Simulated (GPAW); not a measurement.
Crystal: MnS.

```
CELL_PARAMETERS angstrom
0.00000 2.47346 2.47346
2.47346 0.00000 2.47346
2.47346 2.47346 0.00000
ATOMIC_POSITIONS crystal
Mn 0.00000 0.00000 0.00000
S 0.75000 0.75000 0.75000
```

The cell is a database's computed one.

- Program: GPAW 26.7.0
- Task: relaxation of cell and atoms
- Functional: PBEsol
- Dispersion: D3(BJ)
- Potentials or basis: PAW data sets generated in the run's folder for this functional
- Cutoff: 600 eV
- Basis: pw
- k mesh: 9 × 9 × 9
- Occupations: fermi-dirac, width 0.05 eV
- Spin: collinear spin, ferromagnetic start
- Starting moments: [4.0, 0.0] μB

At the start: pressure -6.7 GPa; volume 15.13 Å³/atom.

Task: Where does the relaxation end?

Result: Over 4 steps the energy falls by 14.8 meV/atom and the volume is 14.42 Å³/atom (-4.7 %); space group F-43m (No. 216, to 0.05 Å); moment 0.15 μB per cell.

The path:
```csv
step,energy change (eV),largest force (eV/Å),pressure (GPa),volume (Å³)
1,0.0000,0.0000,-6.71,30.27
2,-0.0108,0.0000,-5.45,29.98
3,-0.0243,0.0000,-3.04,29.47
4,-0.0296,0.0000,0.24,28.85
```

Final structure:
```yaml
crystal:
  lattice:
    - [0.00000, 2.43418, 2.43418]
    - [2.43418, 0.00000, 2.43418]
    - [2.43418, 2.43418, 0.00000]
  atoms:
    - { symbol: Mn, position: [0.00000, 0.00000, 0.00000] }
    - { symbol: S, position: [0.75000, 0.75000, 0.75000] }
```

Caveat: each step starts from the last one's moments, so a moment once lost doesn't come back; the real-space grid changes only in steps as the cell moves; the moment fell far below its start of 4 μB, so a state of higher moment may lie lower in energy; pairwise dispersion overbinds metals, which lowers pressure and volume.

Run time: the PBEsol+D3(BJ) cell relaxation behind this (2 atoms in its input) took 2.5 min of wall time on one thread of Arm Neoverse V1. The host was shared, so the time is rough.
